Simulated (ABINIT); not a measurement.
# SnS2 (Berndtite-2T) (P-3m1) in ABINIT: notebook

One crystal, SnS2 (Berndtite-2T), is run at these levels: LDA; tasks: single point, relaxation of cell and atoms.

Everything below comes from runs of ABINIT 10.8.3 (patched build). Logs are shortened: lines on timing, memory, paths and dates and some standing lists are left out, and cuts for length are marked. The log counts tension as positive stress, the text compression.

## Step 1: The structure

Symmetry: P-3m1, No. 164, trigonal system. Conventional cell: a = 3.639 Å, b = 3.639 Å, c = 5.868 Å, α = 90.00°, β = 90.00°, γ = 120.00°. Sn (site symmetry -3m) is surrounded by 6 S at 2.56 Å. Around S (site symmetry 3m) lie 3 Sn at 2.56 Å.

## Step 2: Single point, LDA

run.abi reads:

```
# Pseudopotentials
pp_dirpath "./"
pseudos "Sn.hgh, S.hgh"

# Structure
acell 3.639 3.639 5.868 Angstrom
rprim
     1.0000000000     0.0000000000     0.0000000000
    -0.5000000000     0.8660254038     0.0000000000
     0.0000000000     0.0000000000     1.0000000000
ntypat 2
znucl 50 16
natom 3
typat 1 2 2
xred
     0.0000000000     0.0000000000     0.0000000000
     0.6666666667     0.3333333333     0.7500000000
     0.3333333333     0.6666666667     0.2500000000

# Plane-wave basis
ecut 20.0

# k points
kptopt 1
ngkpt 6 6 4
nshiftk 1
shiftk 0.0 0.0 0.0

# Exchange and correlation
ixc 7

# Bands and occupations
nband 12
occopt 3
tsmear 0.05 eV

# SCF cycle
nstep 100
tolvrs 1.0e-10

# Output
iomode 3
prtwf 0
prtden 0
prteig 0
prtebands 0
enunit 1
```

Potentials or basis: HGH LDA.

Started as:

```
abinit run.abi > log 2>&1
```

run.abo:

```text
.Version 10.8.3 of ABINIT
 Symmetries : space group P-3 m 1 (#164); Bravais hP (primitive hexag.)
================================================================================
 Values of the parameters that define the memory need of the present run
     intxc =       0    ionmov =       0      iscf =       7    lmnmax =       6
     lnmax =       6     mgfft =      48  mpssoang =       3    mqgrid =    3001
     natom =       3  nloc_mem =       1    nspden =       1   nspinor =       1
    nsppol =       1      nsym =      12    n1xccc =       0    ntypat =       2
    occopt =       3   xclevel =       1
       mpw =        1965          nfft =       43200          nkpt =          24
================================================================================
================================================================================

--------------------------------------------------------------------------------
------------- Echo of variables that govern the present computation ------------
--------------------------------------------------------------------------------
 -outvars: echo values of preprocessed input variables --------
            acell      6.8767133722E+00  6.8767133722E+00  1.1088912907E+01 Bohr
              amu      1.18710000E+02  3.20660000E+01
             ecut      2.00000000E+01 Hartree
           enunit           1
              ixc           7
         kptrlatt        6    0    0      0    6    0      0    0    4
          kptrlen      4.12602802E+01
            natom           3
            nband          12
            ngfft          30      30      48
             nkpt          24
            nstep         100
             nsym          12
           ntypat           2
           occopt           3
           prtden           0
        prtebands           0
           prteig           0
            prtwf           0
            rprim      1.0000000000E+00  0.0000000000E+00  0.0000000000E+00
                      -5.0000000000E-01  8.6602540380E-01  0.0000000000E+00
                       0.0000000000E+00  0.0000000000E+00  1.0000000000E+00
          spgroup         164
           tolvrs      1.00000000E-10
           tsmear      1.83746611E-03 Hartree
            typat      1  2  2
           xangst      0.0000000000E+00  0.0000000000E+00  0.0000000000E+00
                       1.8195000000E+00  1.0504888148E+00  4.4010000000E+00
                      -3.0233691574E-16  2.1009776296E+00  1.4670000000E+00
            xcart      0.0000000000E+00  0.0000000000E+00  0.0000000000E+00
                       3.4383566861E+00  1.9851361583E+00  8.3166846801E+00
                      -5.7133396851E-16  3.9702723166E+00  2.7722282267E+00
             xred      0.0000000000E+00  0.0000000000E+00  0.0000000000E+00
                       6.6666666667E-01  3.3333333333E-01  7.5000000000E-01
                       3.3333333333E-01  6.6666666667E-01  2.5000000000E-01
            znucl       50.00000   16.00000

================================================================================

 chkinp: Checking input parameters for consistency.

================================================================================
== DATASET  1 ==================================================================

--- !DatasetInfo
iteration_state: {dtset: 1, }
dimensions: {natom: 3, nkpt: 24, mband: 12, nsppol: 1, nspinor: 1, nspden: 1, mpw: 1965, }
cutoff_energies: {ecut:  20.0, pawecutdg:  -1.0, }
electrons: {nelect:   1.60000000E+01, charge:   0.00000000E+00, occopt:   3.00000000E+00, tsmear:   1.83746611E-03, }
meta: {optdriver: 0, ionmov: 0, optcell: 0, iscf: 7, paral_kgb: 0, }
...

 Exchange-correlation functional for the present dataset will be:
  LDA: Perdew-Wang 92 LSD fit to Ceperley-Alder data - ixc=7
  J.P.Perdew and Y.Wang, PRB 45, 13244 (1992)

 Real(R)+Recip(G) space primitive vectors, cartesian coordinates (Bohr,Bohr^-1):
 R(1)=  6.8767134  0.0000000  0.0000000  G(1)=  0.1454183  0.0839573  0.0000000
 R(2)= -3.4383567  5.9554085  0.0000000  G(2)=  0.0000000  0.1679146  0.0000000
 R(3)=  0.0000000  0.0000000 11.0889129  G(3)=  0.0000000  0.0000000  0.0901802
 Unit cell volume ucvol=  4.5413131E+02 bohr^3
 Angles (23,13,12)=  9.00000000E+01  9.00000000E+01  1.20000000E+02 degrees

 getcut: wavevector=  0.0000  0.0000  0.0000  ngfft=  30  30  48
         ecut(hartree)=     20.000   => boxcut(ratio)=   2.15017

--- Pseudopotential description ------------------------------------------------
- pspini: atom type   1  psp file is ./Sn.hgh
    3    1    2    0      2001   0.00000      pspcod,pspxc,lmax,lloc,mmax,r2well

 pspatm : COMMENT -
  the projectors are not normalized,
  so that the KB energies are not consistent with
  definition in PRB44, 8503 (1991).
  However, this does not influence the results obtained hereafter.

- pspini: atom type   2  psp file is ./S.hgh
    3    1    1    0      2001   0.00000      pspcod,pspxc,lmax,lloc,mmax,r2well

 pspatm : COMMENT -
  the projectors are not normalized,
  so that the KB energies are not consistent with
  definition in PRB44, 8503 (1991).
  However, this does not influence the results obtained hereafter.

   3.72552107E+02                                ecore*ucvol(ha*bohr**3)
--------------------------------------------------------------------------------

================================================================================

--- !BeginCycle
iteration_state: {dtset: 1, }
solver: {iscf: 7, nstep: 100, nline: 4, wfoptalg: 0, }
tolerances: {tolvrs: 1.00E-10, }
...

     iter   Etot(hartree)      deltaE(h)  residm     vres2
 ETOT  1  -23.957997632203    -2.396E+01 6.011E-02 3.679E+02
 ETOT  2  -24.071234549995    -1.132E-01 2.302E-03 7.564E+01
 ETOT  3  -24.087752299747    -1.652E-02 9.163E-04 6.644E-01
 ETOT  4  -24.087833141512    -8.084E-05 3.332E-04 2.096E-01
 ETOT  5  -24.087852011452    -1.887E-05 4.053E-04 5.282E-03
 ETOT  6  -24.087852599886    -5.884E-07 1.924E-04 6.888E-05
 ETOT  7  -24.087852608104    -8.217E-09 1.010E-04 2.679E-06
 ETOT  8  -24.087852608385    -2.815E-10 1.250E-04 3.696E-08
 ETOT  9  -24.087852608390    -4.672E-12 4.561E-05 3.859E-10
 ETOT 10  -24.087852608390    -2.309E-13 9.824E-05 6.686E-12

 At SCF step   10       vres2   =  6.69E-12 < tolvrs=  1.00E-10 =>converged.

 Cartesian components of stress tensor (hartree/bohr^3)
  sigma(1 1)=  8.21924540E-05  sigma(3 2)=  0.00000000E+00
  sigma(2 2)=  8.21924540E-05  sigma(3 1)=  0.00000000E+00
  sigma(3 3)=  9.04571904E-05  sigma(2 1)=  0.00000000E+00

--- !ResultsGS
iteration_state: {dtset: 1, }
comment   : Summary of ground state results
lattice_vectors:
- [  6.8767134,   0.0000000,   0.0000000, ]
- [ -3.4383567,   5.9554085,   0.0000000, ]
- [  0.0000000,   0.0000000,  11.0889129, ]
lattice_lengths: [   6.87671,    6.87671,   11.08891, ]
lattice_angles: [ 90.000,  90.000, 120.000, ] # degrees, (23, 13, 12)
lattice_volume:   4.5413131E+02
convergence: {deltae: -2.309E-13, res2:  6.686E-12, residm:  9.824E-05, diffor: null, }
etotal    :  -2.40878526E+01
entropy   :   0.00000000E+00
fermie    :   1.44987968E-01
cartesian_stress_tensor: # hartree/bohr^3
- [  8.21924540E-05,   0.00000000E+00,   0.00000000E+00, ]
- [  0.00000000E+00,   8.21924540E-05,   0.00000000E+00, ]
- [  0.00000000E+00,   0.00000000E+00,   9.04571904E-05, ]
pressure_GPa:  -2.4992E+00
xred      :
- [  0.0000E+00,   0.0000E+00,   0.0000E+00, Sn]
- [  6.6667E-01,   3.3333E-01,   7.5000E-01,  S]
- [  3.3333E-01,   6.6667E-01,   2.5000E-01,  S]
cartesian_forces: # hartree/bohr
- [  2.61039936E-29,  -4.52134431E-29,   7.22801448E-20, ]
- [  1.04415974E-28,   1.80853772E-28,   1.81438245E-03, ]
- [ -1.30519968E-28,  -1.35640329E-28,  -1.81438245E-03, ]
force_length_stats: {min:   7.22801448E-20, max:   1.81438245E-03, mean:   1.20958830E-03, }
...

 Integrated electronic density in atomic spheres:
 ------------------------------------------------
 Atom  Sphere_radius  Integrated_density
    1        2.00000          0.94373828
    2        2.00000          3.84419026
    3        2.00000          3.84419026
================================================================================

 ----iterations are completed or convergence reached----

 Mean square residual over all n,k,spin=   74.981E-08; max=  98.239E-06
 reduced coordinates (array xred) for    3 atoms
       0.000000000000      0.000000000000      0.000000000000
       0.666666666667      0.333333333333      0.750000000000
       0.333333333333      0.666666666667      0.250000000000
 rms dE/dt=  9.4844E-03; max dE/dt=  2.0120E-02; dE/dt below (all hartree)
    1       0.000000000000      0.000000000000      0.000000000000
    2      -0.000000000000     -0.000000000000     -0.020119528979
    3       0.000000000000      0.000000000000      0.020119528979

 cartesian coordinates (angstrom) at end:
    1      0.00000000000000     0.00000000000000     0.00000000000000
    2      1.81950000000000     1.05048881480940     4.40100000000000
    3     -0.00000000000000     2.10097762961880     1.46700000000000

 cartesian forces (hartree/bohr) at end:
    1      0.00000000000000    -0.00000000000000     0.00000000000000
    2      0.00000000000000     0.00000000000000     0.00181438245101
    3     -0.00000000000000    -0.00000000000000    -0.00181438245101
 frms,max,avg= 8.5530809E-04 1.8143825E-03   0.000E+00  0.000E+00  0.000E+00 h/b

 cartesian forces (eV/Angstrom) at end:
    1      0.00000000000000    -0.00000000000000     0.00000000000000
    2      0.00000000000000     0.00000000000000     0.09329929688683
    3     -0.00000000000000    -0.00000000000000    -0.09329929688683
 frms,max,avg= 4.3981710E-02 9.3299297E-02   0.000E+00  0.000E+00  0.000E+00 e/A
 length scales=  6.876713372178  6.876713372178 11.088912906827 bohr
              =  3.639000000000  3.639000000000  5.868000000000 angstroms
 Fermi (or HOMO) energy (eV) =   3.94532   Average Vxc (eV)=  -9.17365
 Eigenvalues (   eV  ) for nkpt=  24  k points:
 kpt#   1, nband= 12, wtk=  0.00694, kpt=  0.0000  0.0000  0.0000 (reduced coord)
 -10.64030   -8.47357   -2.51246    2.67754    2.67754    2.87402    2.87402    3.35770
   5.02367    6.81783    8.57354    8.57354
 prteigrs : prtvol=0 or 1, do not print more k-points.

--- !EnergyTerms
iteration_state     : {dtset: 1, }
comment             : Components of total free energy in Hartree
kinetic             :  8.99917202931668E+00
hartree             :  3.17670280472974E+00
xc                  : -5.52559753524383E+00
Ewald energy        : -2.23862481937588E+01
psp_core            :  8.20362072493608E-01
local_psp           : -1.36360351585211E+01
non_local_psp       :  4.46379138964415E+00
internal            : -2.40878525913396E+01
'-kT*entropy'       : -1.70503368620239E-08
total_energy        : -2.40878526083899E+01
total_energy_eV     : -6.55463861163159E+02
band_energy         : -1.03625636486173E+00
...

 Cartesian components of stress tensor (hartree/bohr^3)
  sigma(1 1)=  8.21924540E-05  sigma(3 2)=  0.00000000E+00
  sigma(2 2)=  8.21924540E-05  sigma(3 1)=  0.00000000E+00
  sigma(3 3)=  9.04571904E-05  sigma(2 1)=  0.00000000E+00

-Cartesian components of stress tensor (GPa)         [Pressure= -2.4992E+00 GPa]
- sigma(1 1)=  2.41818549E+00  sigma(3 2)=  0.00000000E+00
- sigma(2 2)=  2.41818548E+00  sigma(3 1)=  0.00000000E+00
- sigma(3 3)=  2.66134242E+00  sigma(2 1)=  0.00000000E+00

== END DATASET(S) ==============================================================
================================================================================

 -outvars: echo values of variables after computation  --------
            acell      6.8767133722E+00  6.8767133722E+00  1.1088912907E+01 Bohr
           etotal     -2.4087852608E+01
            fcart      2.6103993555E-29 -4.5213443116E-29  7.2280144832E-20
                       1.0441597422E-28  1.8085377246E-28  1.8143824510E-03
                      -1.3051996777E-28 -1.3564032935E-28 -1.8143824510E-03
            rprim      1.0000000000E+00  0.0000000000E+00  0.0000000000E+00
                      -5.0000000000E-01  8.6602540380E-01  0.0000000000E+00
                       0.0000000000E+00  0.0000000000E+00  1.0000000000E+00
           strten      8.2192454040E-05  8.2192453973E-05  9.0457190416E-05
                       0.0000000000E+00  0.0000000000E+00  0.0000000000E+00
           xangst      0.0000000000E+00  0.0000000000E+00  0.0000000000E+00
                       1.8195000000E+00  1.0504888148E+00  4.4010000000E+00
                      -3.0233691574E-16  2.1009776296E+00  1.4670000000E+00
             xred      0.0000000000E+00  0.0000000000E+00  0.0000000000E+00
                       6.6666666667E-01  3.3333333333E-01  7.5000000000E-01
                       3.3333333333E-01  6.6666666667E-01  2.5000000000E-01
 Calculation completed.
```

Run time: 14 s. Hardware: 1 thread of Arm Neoverse V1, shared host; peak memory 0.06 GiB.

Results:

* Free energy: -655.4639 eV
* Largest force: 0.093 eV/Å
* Band gap on the k mesh: 1.22 eV, indirect (least direct gap 1.67 eV)
* Valence electrons inside the program's atomic spheres: Sn 0.94; S 3.84

Forces in eV/Å, atoms in the order of the input:
```
Sn   0.000  0.000  0.000
S    0.000  0.000  0.093
S    0.000  0.000 -0.093
```

Caveat: the cutoff is too short for stress, so the log's stress isn't used; spin-orbit coupling is left out, which moves the levels of the heavy elements; HGH potentials are hard and often keep d shells in the core, so these values are rough. A k mesh can miss the band edges.

## Step 3: Relaxation of cell and atoms, LDA

run.abi reads:

```
# Pseudopotentials
pp_dirpath "./"
pseudos "Sn.LDA_PW-JTH_sp.xml, S.LDA_PW-JTH.xml"

# Structure
acell 6.8767133675 6.8767133676 11.0889128993
rprim
     1.0000000000     0.0000000000     0.0000000000
    -0.5000000000     0.8660254038     0.0000000000
     0.0000000000     0.0000000000     1.0000000000
ntypat 2
znucl 50 16
natom 3
typat 1 2 2
chkprim 0
chksymtnons 0
tolsym 1.0e-6
xred
            0.0            0.0            0.0
            2/3            1/3            3/4
            1/3            2/3            1/4

# Plane-wave basis
ecut 544.227725 eV
pawecutdg 40.0
ecutsm 0.5

# k points
kptopt 1
ngkpt 6 6 4
nshiftk 1
shiftk 0.0 0.0 0.0

# Exchange and correlation
ixc 7

# Bands and occupations
nband 12
occopt 3
tsmear 0.05 eV

# SCF cycle
nstep 80
tolvrs 1.0e-10

# Output
iomode 3
prteig 0
prtebands 0
prtwf 0
prtden 0

# Relaxation
ionmov 2
optcell 2
ntime 50
tolmxf 2.0e-5
dilatmx 1.08
```

Potentials or basis: JTH PAW LDA v2.0 sp.

Started as:

```
abinit run.abi > log 2>&1
```

It took 3.4 min on 1 thread of Arm Neoverse V1, shared host; peak memory 0.13 GiB.

It converged, with:

```
Free energy                            : -665.4572 eV
Relaxed volume                         : 21.80 Å³/atom
Relaxed cell                           : a = 3.645 Å, b = 3.645 Å, c = 5.685 Å, α = 90.00°, β = 90.00°, γ = 120.00°
Space group after relaxing (to 0.05 Å) : P-3m1 (No. 164)
Energy gained by relaxing              : 2.2 meV/atom
Ionic steps                            : 13
Pressure after relaxing                : 0.0 GPa
Band gap on the k mesh                 : 1.04 eV, indirect (least direct gap 1.41 eV)
```

Step by step:
```csv
step,energy change (eV),largest force (eV/Å),pressure (GPa),volume (Å³)
1,0.0000,0.0899,0.02,67.30
2,-0.0002,0.0815,-0.04,67.30
3,-0.0017,0.0154,-0.57,67.22
4,-0.0022,0.0426,-0.65,67.07
5,-0.0043,0.1038,-0.61,66.25
6,-0.0054,0.0852,-0.27,65.70
7,-0.0060,0.0282,0.10,65.41
8,-0.0062,0.0089,0.17,65.38
9,-0.0064,0.0135,0.19,65.38
10,-0.0065,0.0163,0.12,65.40
11,-0.0065,0.0068,0.03,65.42
12,-0.0065,0.0011,0.00,65.41
13,-0.0065,0.0000,0.00,65.41
```

Final structure:
```xyz
3
Lattice="3.6448 0.0000 0.0000 -1.8224 3.1565 0.0000 0.0000 0.0000 5.6853" Properties=species:S:1:pos:R:3 pbc="T T T"
Sn    0.0000    0.0000    0.0000
S     1.8224    1.0522    4.2154
S     0.0000    2.1043    1.4700
```

Caveat: spin-orbit coupling is left out, which moves the levels of the heavy elements; this set keeps more shells in the core, which shifts pressures and gaps.

(Continued in part 2 of 2.)
